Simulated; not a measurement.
The system is MnIr.

```xyz
2
Lattice="1.3246 0.7648 4.2399 -1.3246 0.7648 4.2399 0.0000 -1.5295 4.2399" Properties=species:S:1:pos:R:3 pbc="T T T"
Ir    0.0000    0.0000    0.0000
Mn    0.0000    0.0000    6.3598
```

The cell comes from a database or a generator and needn't be the stable form of this composition.

| Item | Value |
| --- | --- |
| Program | unnamed code |
| Task | phonons |
| Functional | PBEsol |
| Potentials or basis | built-in PAW |
| Cutoff | 420 eV (not typed: the program's choice for these potentials) |
| k mesh | 10 × 10 × 10 |
| Occupations | fermi-dirac, width 0.05 eV |
| Spin | collinear spin, ferromagnetic start |
| Starting moments | [0.6, 4.0] μB |
| q mesh | 2 × 2 × 2 |
| Path | [["G", "L", "B1"], ["B", "Z", "G", "X"], ["Q", "F", "P1", "Z"], ["L", "P"]] |
| Points for each segment of the path | 8 |

Is this structure dynamically stable at this level, and how far does the spectrum reach?

Yes, as far as this q mesh shows: no mode on the path is imaginary. The highest frequency is 308 cm⁻¹.

A q mesh this small can miss soft modes between its points.

Caveat: the q mesh is small, so phonon branches between its points and thermal values are rough.

The PBEsol phonon run behind this took 20 min on 2 threads of AMD EPYC 7571, with a peak memory of 1.8 GiB. Command: `dft run input.yaml --threads 2 --pin off --max-ram 5632MiB --backend cpu --events-out ev --progress --plain --runs-dir out`. The host was shared, and the program was a development build.
